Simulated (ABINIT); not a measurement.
# TaS2 (P-3m1) in ABINIT: settings compared

Aim: see how the results for TaS2 move with the level of theory and the settings. Levels: PBE, PBEsol. Tasks: single point, relaxation of cell and atoms.

Program: ABINIT 10.8.3 (patched build). These are calculated values, not measurements. Logs are shortened: lines on timing, memory, paths and dates and some standing lists are left out, and cuts for length are marked. The log counts tension as positive stress, the text compression.

### 1 The structure

The structure is trigonal, space group P-3m1 (No. 164). The conventional cell has a = 3.350 Å, b = 3.350 Å, c = 5.860 Å, α = 90.00°, β = 90.00°, γ = 120.00°. Ta (site symmetry -3m) has 6 S at 2.43 Å as nearest neighbours. S (site symmetry 3m) is surrounded by 3 Ta at 2.43 Å.

### 2 Single point, PBE

The input, run.abi:

```
pp_dirpath "./"
pseudos "Ta.upf, S.upf"

acell 3*1.0
rprim
     6.3305825175     0.0000000000     0.0000000000
    -3.1652912587     5.4824452809     0.0000000000
     0.0000000000     0.0000000000    11.0737950903
ntypat 2
znucl 73 16
natom 3
typat 1 2 2
xred
     0.0000000000     0.0000000000     0.0000000000
     0.6666666667     0.3333333333     0.7500000000
     0.3333333333     0.6666666667     0.2500000000

ecut 680.284656 eV

kptopt 1
ngkpt 7 7 4
nshiftk 1
shiftk 0.0 0.0 0.0

ixc 11

nband 17
occopt 3
tsmear 0.00183747

nstep 100
tolvrs 1.0e-10

iomode 3
prtwf 0
prtden 0
prteig 0
prtebands 0
enunit 2
```

Potentials or basis: PseudoDojo NC SR PBE v0.4.1 standard.

Run with:

```bash
> abinit run.abi > log 2>&1
```

run.abo:

```text
.Version 10.8.3 of ABINIT
 Symmetries : space group P-3 m 1 (#164); Bravais hP (primitive hexag.)
================================================================================
 Values of the parameters that define the memory need of the present run
     intxc =       0    ionmov =       0      iscf =       7    lmnmax =       8
     lnmax =       8     mgfft =      50  mpssoang =       4    mqgrid =    3001
     natom =       3  nloc_mem =       1    nspden =       1   nspinor =       1
    nsppol =       1      nsym =      12    n1xccc =    2501    ntypat =       2
    occopt =       3   xclevel =       2
       mpw =        2311          nfft =       45000          nkpt =          28
================================================================================
================================================================================

--------------------------------------------------------------------------------
------------- Echo of variables that govern the present computation ------------
--------------------------------------------------------------------------------
 -outvars: echo values of preprocessed input variables --------
            acell      1.0000000000E+00  1.0000000000E+00  1.0000000000E+00 Bohr
              amu      1.80947900E+02  3.20660000E+01
             ecut      2.50000000E+01 Hartree
           enunit           2
              ixc          11
         kptrlatt        7    0    0      0    7    0      0    0    4
          kptrlen      4.42951804E+01
            natom           3
            nband          17
            ngfft          30      30      50
             nkpt          28
            nstep         100
             nsym          12
           ntypat           2
           occopt           3
           prtden           0
        prtebands           0
           prteig           0
            prtwf           0
            rprim      6.3305825175E+00  0.0000000000E+00  0.0000000000E+00
                      -3.1652912587E+00  5.4824452809E+00  0.0000000000E+00
                       0.0000000000E+00  0.0000000000E+00  1.1073795090E+01
          spgroup         164
           tolvrs      1.00000000E-10
           tsmear      1.83747000E-03 Hartree
            typat      1  2  2
           xangst      0.0000000000E+00  0.0000000000E+00  0.0000000000E+00
                       1.6749999989E+00  9.6706170024E-01  4.3949999970E+00
                       1.7639316746E-11  1.9341234005E+00  1.4649999990E+00
            xcart      0.0000000000E+00  0.0000000000E+00  0.0000000000E+00
                       3.1652912588E+00  1.8274817603E+00  8.3053463177E+00
                       3.3333477699E-11  3.6549635206E+00  2.7684487726E+00
             xred      0.0000000000E+00  0.0000000000E+00  0.0000000000E+00
                       6.6666666667E-01  3.3333333333E-01  7.5000000000E-01
                       3.3333333333E-01  6.6666666667E-01  2.5000000000E-01
            znucl       73.00000   16.00000

================================================================================

 chkinp: Checking input parameters for consistency.

================================================================================
== DATASET  1 ==================================================================

--- !DatasetInfo
iteration_state: {dtset: 1, }
dimensions: {natom: 3, nkpt: 28, mband: 17, nsppol: 1, nspinor: 1, nspden: 1, mpw: 2311, }
cutoff_energies: {ecut:  25.0, pawecutdg:  -1.0, }
electrons: {nelect:   2.50000000E+01, charge:   0.00000000E+00, occopt:   3.00000000E+00, tsmear:   1.83747000E-03, }
meta: {optdriver: 0, ionmov: 0, optcell: 0, iscf: 7, paral_kgb: 0, }
...

 Exchange-correlation functional for the present dataset will be:
  GGA: Perdew-Burke-Ernzerhof functional - ixc=11
  J.P.Perdew, K.Burke, M.Ernzerhof, PRL 77, 3865 (1996)

 Real(R)+Recip(G) space primitive vectors, cartesian coordinates (Bohr,Bohr^-1):
 R(1)=  6.3305825  0.0000000  0.0000000  G(1)=  0.1579633  0.0912002  0.0000000
 R(2)= -3.1652913  5.4824453  0.0000000  G(2)=  0.0000000  0.1824004  0.0000000
 R(3)=  0.0000000  0.0000000 11.0737951  G(3)=  0.0000000  0.0000000  0.0903033
 Unit cell volume ucvol=  3.8433901E+02 bohr^3
 Angles (23,13,12)=  9.00000000E+01  9.00000000E+01  1.20000000E+02 degrees

 getcut: wavevector=  0.0000  0.0000  0.0000  ngfft=  30  30  50
         ecut(hartree)=     25.000   => boxcut(ratio)=   2.00603

--- Pseudopotential description ------------------------------------------------
- pspini: atom type   1  psp file is ./Ta.upf
12 -101130 3 -1 1450                          pspcod,pspxc,lmax,lloc,mmax
     nproj     2     2     2     2

- pspini: atom type   2  psp file is ./S.upf
12 -101130 2 -1 1146                          pspcod,pspxc,lmax,lloc,mmax
     nproj     2     2     2     0

   9.93064438E+02                                ecore*ucvol(ha*bohr**3)
--------------------------------------------------------------------------------

================================================================================

--- !BeginCycle
iteration_state: {dtset: 1, }
solver: {iscf: 7, nstep: 100, nline: 4, wfoptalg: 0, }
tolerances: {tolvrs: 1.00E-10, }
...

     iter   Etot(hartree)      deltaE(h)  residm     vres2
 ETOT  1  -87.223583795781    -8.722E+01 6.872E-02 9.119E+01
 ETOT  2  -87.232969360746    -9.386E-03 1.807E-02 3.029E+02
 ETOT  3  -87.285692080972    -5.272E-02 4.457E-03 4.790E-01
 ETOT  4  -87.285807336649    -1.153E-04 4.626E-03 3.895E-01
 ETOT  5  -87.285842128628    -3.479E-05 4.147E-03 5.301E-03
 ETOT  6  -87.285842500116    -3.715E-07 5.263E-03 5.417E-04
 ETOT  7  -87.285842541462    -4.135E-08 1.804E-03 1.033E-05
 ETOT  8  -87.285842542174    -7.118E-10 1.689E-03 2.813E-07
 ETOT  9  -87.285842542195    -2.086E-11 6.485E-04 6.396E-09
 ETOT 10  -87.285842542198    -3.681E-12 5.148E-04 2.411E-10
 ETOT 11  -87.285842542197     1.009E-12 1.795E-04 1.488E-11

 At SCF step   11       vres2   =  1.49E-11 < tolvrs=  1.00E-10 =>converged.

 Cartesian components of stress tensor (hartree/bohr^3)
  sigma(1 1)= -2.55247847E-04  sigma(3 2)=  0.00000000E+00
  sigma(2 2)= -2.55247847E-04  sigma(3 1)=  0.00000000E+00
  sigma(3 3)= -3.88408375E-04  sigma(2 1)= -5.89854503E-14

--- !ResultsGS
iteration_state: {dtset: 1, }
comment   : Summary of ground state results
lattice_vectors:
- [  6.3305825,   0.0000000,   0.0000000, ]
- [ -3.1652913,   5.4824453,   0.0000000, ]
- [  0.0000000,   0.0000000,  11.0737951, ]
lattice_lengths: [   6.33058,    6.33058,   11.07380, ]
lattice_angles: [ 90.000,  90.000, 120.000, ] # degrees, (23, 13, 12)
lattice_volume:   3.8433901E+02
convergence: {deltae:  1.009E-12, res2:  1.488E-11, residm:  1.795E-04, diffor: null, }
etotal    :  -8.72858425E+01
entropy   :   0.00000000E+00
fermie    :   2.89385922E-01
cartesian_stress_tensor: # hartree/bohr^3
- [ -2.55247847E-04,  -5.89854503E-14,   0.00000000E+00, ]
- [ -5.89854503E-14,  -2.55247847E-04,   0.00000000E+00, ]
- [  0.00000000E+00,   0.00000000E+00,  -3.88408375E-04, ]
pressure_GPa:   8.8156E+00
xred      :
- [  0.0000E+00,   0.0000E+00,   0.0000E+00, Ta]
- [  6.6667E-01,   3.3333E-01,   7.5000E-01,  S]
- [  3.3333E-01,   6.6667E-01,   2.5000E-01,  S]
cartesian_forces: # hartree/bohr
- [ -7.08898751E-30,   1.22784865E-29,  -0.00000000E+00, ]
- [  3.54449375E-29,  -8.59494058E-29,  -2.30792999E-02, ]
- [ -2.83559500E-29,   7.36709192E-29,   2.30792999E-02, ]
force_length_stats: {min:   1.41779750E-29, max:   2.30792999E-02, mean:   1.53861999E-02, }
...

 Integrated electronic density in atomic spheres:
 ------------------------------------------------
 Atom  Sphere_radius  Integrated_density
    1        2.00000          9.19179779
    2        2.00000          3.99041209
    3        2.00000          3.99041209
================================================================================

 ----iterations are completed or convergence reached----

 Mean square residual over all n,k,spin=   49.757E-08; max=  17.953E-05
 reduced coordinates (array xred) for    3 atoms
       0.000000000000      0.000000000000      0.000000000000
       0.666666666667      0.333333333333      0.750000000000
       0.333333333333      0.666666666667      0.250000000000
 rms dE/dt=  1.2048E-01; max dE/dt=  2.5558E-01; dE/dt below (all hartree)
    1       0.000000000000      0.000000000000      0.000000000000
    2      -0.000000000000      0.000000000000      0.255575437960
    3       0.000000000000     -0.000000000000     -0.255575437960

 cartesian coordinates (angstrom) at end:
    1      0.00000000000000     0.00000000000000     0.00000000000000
    2      1.67499999887345     0.96706170023559     4.39499999701560
    3      0.00000000001764     1.93412340047119     1.46499999900520

 cartesian forces (hartree/bohr) at end:
    1     -0.00000000000000     0.00000000000000    -0.00000000000000
    2      0.00000000000000    -0.00000000000000    -0.02307929990362
    3     -0.00000000000000     0.00000000000000     0.02307929990362
 frms,max,avg= 1.0879686E-02 2.3079300E-02   0.000E+00  0.000E+00  0.000E+00 h/b

 cartesian forces (eV/Angstrom) at end:
    1     -0.00000000000000     0.00000000000000    -0.00000000000000
    2      0.00000000000000    -0.00000000000000    -1.18678531775500
    3     -0.00000000000000     0.00000000000000     1.18678531775500
 frms,max,avg= 5.5945596E-01 1.1867853E+00   0.000E+00  0.000E+00  0.000E+00 e/A
 length scales=  1.000000000000  1.000000000000  1.000000000000 bohr
              =  0.529177210544  0.529177210544  0.529177210544 angstroms
 Fermi (or HOMO) energy (hartree) =   0.28939   Average Vxc (hartree)=  -0.39491
 Eigenvalues (hartree) for nkpt=  28  k points:
 kpt#   1, nband= 17, wtk=  0.00510, kpt=  0.0000  0.0000  0.0000 (reduced coord)
  -2.23906   -1.00715   -1.00574   -1.00574   -0.26912   -0.19277    0.03133    0.13134
   0.13134    0.23809    0.25814    0.25814    0.28975    0.28975    0.29881    0.43831
   0.43831
      occupation numbers for kpt#   1
   2.00000    2.00000    2.00000    2.00000    2.00000    2.00000    2.00000    2.00000
   2.00000    2.00000    2.00000    2.00000    0.90113    0.90113    0.01175    0.00000
   0.00000
 prteigrs : prtvol=0 or 1, do not print more k-points.

 Fermi (or HOMO) energy (eV) =   7.87459   Average Vxc (eV)= -10.74603
 Eigenvalues (   eV  ) for nkpt=  28  k points:
 kpt#   1, nband= 17, wtk=  0.00510, kpt=  0.0000  0.0000  0.0000 (reduced coord)
 -60.92787  -27.40583  -27.36744  -27.36744   -7.32301   -5.24558    0.85263    3.57391
   3.57391    6.47869    7.02431    7.02431    7.88451    7.88451    8.13114   11.92703
  11.92704
 prteigrs : prtvol=0 or 1, do not print more k-points.

--- !EnergyTerms
iteration_state     : {dtset: 1, }
comment             : Components of total free energy in Hartree
kinetic             :  2.49830950735716E+01
hartree             :  2.02019266238783E+01
xc                  : -2.12179769398524E+01
Ewald energy        : -5.53521930962399E+01
psp_core            :  2.58382423376592E+00
local_psp           : -6.61773649439522E+01
non_local_psp       :  7.69365482393531E+00
internal            : -8.72850342248933E+01
'-kT*entropy'       : -8.08317303999438E-04
total_energy        : -8.72858425421973E+01
total_energy_eV     : -2.37516877522161E+03
band_energy         : -9.45239235922322E+00
...

 Cartesian components of stress tensor (hartree/bohr^3)
  sigma(1 1)= -2.55247847E-04  sigma(3 2)=  0.00000000E+00
  sigma(2 2)= -2.55247847E-04  sigma(3 1)=  0.00000000E+00
  sigma(3 3)= -3.88408375E-04  sigma(2 1)= -5.89854503E-14

-Cartesian components of stress tensor (GPa)         [Pressure=  8.8156E+00 GPa]
- sigma(1 1)= -7.50965094E+00  sigma(3 2)=  0.00000000E+00
- sigma(2 2)= -7.50965094E+00  sigma(3 1)=  0.00000000E+00
- sigma(3 3)= -1.14273689E+01  sigma(2 1)= -1.73541186E-09

== END DATASET(S) ==============================================================
================================================================================

 -outvars: echo values of variables after computation  --------
            acell      1.0000000000E+00  1.0000000000E+00  1.0000000000E+00 Bohr
           etotal     -8.7285842542E+01
            fcart     -7.0889875082E-30  1.2278486538E-29 -0.0000000000E+00
                       3.5444937541E-29 -8.5949405769E-29 -2.3079299904E-02
                      -2.8355950033E-29  7.3670919230E-29  2.3079299904E-02
            rprim      6.3305825175E+00  0.0000000000E+00  0.0000000000E+00
                      -3.1652912587E+00  5.4824452809E+00  0.0000000000E+00
                       0.0000000000E+00  0.0000000000E+00  1.1073795090E+01
           strten     -2.5524784740E-04 -2.5524784738E-04 -3.8840837521E-04
                       0.0000000000E+00  0.0000000000E+00 -5.8985450336E-14
           xangst      0.0000000000E+00  0.0000000000E+00  0.0000000000E+00
                       1.6749999989E+00  9.6706170024E-01  4.3949999970E+00
                       1.7639316746E-11  1.9341234005E+00  1.4649999990E+00
             xred      0.0000000000E+00  0.0000000000E+00  0.0000000000E+00
                       6.6666666667E-01  3.3333333333E-01  7.5000000000E-01
                       3.3333333333E-01  6.6666666667E-01  2.5000000000E-01
 Calculation completed.
```

Run time: 32 s. Hardware: 1 thread of Arm Neoverse V2, shared host; peak memory 0.07 GiB.

What came out:

```yaml
Free_energy: -2375.1688 eV
Largest_force: 1.187 eV/Å
Band_gap_on_the_k_mesh: none (metal or under the smearing width)
Valence_electrons_inside_the_program's_atomic_spheres: Ta 9.19; S 3.99
```

Forces on the atoms (eV/Å):
```
Ta   0.000  0.000  0.000
S    0.000  0.000 -1.187
S    0.000  0.000  1.187
```

Caveat: the cutoff is too short for stress, so the log's stress isn't used; this functional lacks dispersion, which binds the layers, so the pressure and a relaxed spacing across them are unreliable; forces of over 1 eV/Å show positions far from the minimum, so gaps and moduli don't describe the material at rest. Spin-orbit coupling is left out, which matters for the levels of Ta.

(Continued in part 2 of 2.)
